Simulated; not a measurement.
**Calculated La-139 NMR of the central transition for K2La2Ti3O10**

Cell: a Materials Project structure (computed, not necessarily an observed phase), taken as it stands.

Space group I4/mmm (No. 139); a = 3.9112, c = 30.0576 Å.

| site | Wyckoff | site symmetry | x | y | z |
| --- | --- | --- | --- | --- | --- |
| K | 4e | 4mm | 0.0000 | 0.0000 | 0.2923 |
| La | 4e | 4mm | 0.0000 | 0.0000 | 0.4284 |
| Ti5 | 4e | 4mm | 0.0000 | 0.0000 | 0.1399 |
| Ti7 | 2a | 4/mmm | 0.0000 | 0.0000 | 0.0000 |
| O8 | 4e | 4mm | 0.0000 | 0.0000 | 0.8014 |
| O10 | 8g | 2mm. | 0.5000 | 0.0000 | 0.3735 |
| O14 | 4e | 4mm | 0.0000 | 0.0000 | 0.9358 |
| O15 | 4c | mmm. | 0.5000 | 0.0000 | 0.0000 |

One atom of each set is listed; the run and its k-mesh use a cell of 17 atoms with edges of 15.28, 15.28, 15.28 Å.

Method: Kohn–Sham DFT, PBE, plane waves and PAW, scalar-relativistic, 420 eV cutoff, Γ-centred 7×7×7 k-points, Fermi–Dirac smearing 0.02 eV.

La-139 has I = 7/2 and Q = 206.0 mb (Pyykkö 2018); at 9.4 T its Larmor frequency is ν₀ = 57.0 MHz (from the bare nuclear moment; shielding lowers the observed one by a per cent or two). Only the quadrupole interaction is simulated: positions count from each site's isotropic chemical shift, and shift anisotropy, dipolar and J coupling are left out.

Q: Give C_Q, η, the quadrupolar product P_Q = |C_Q|(1 + η²/3)^½, the second-order isotropic shift and the breadth of the pattern (static powder) for each La site.

A: 

```json
{"site": "La", "first shell": "12 O at 2.56–2.91 Å", "C_Q (MHz)": "11.0", "η": "0.00", "P_Q (MHz)": "11.0", "δ_QIS (ppm)": "-94.4", "breadth (kHz)": "28.0"}
```

δ_QIS = −(ν_Q²/30ν₀²)[I(I+1) − 3/4](1 + η²/3) × 10⁶ ppm with ν_Q = 3|C_Q|/[2I(2I−1)]; it falls as 1/B₀² in ppm, and the breadth as 1/B₀ in kHz.

An axis of threefold or higher order runs through La, so V_zz lies along it and η is zero.

Without spin–orbit coupling (the program notes it for La) the gradients can shift by some per cent, and by up to a factor of two, as the program warns.

The run took 70 s of wall time (70 s of CPU time) and 0.91 GiB at its peak, on 1 thread of Arm Neoverse V2 (aarch64; 8 cores open to the job, memory cap 2.5 GiB, no GPU), a shared host with a load of 0.6 a core.
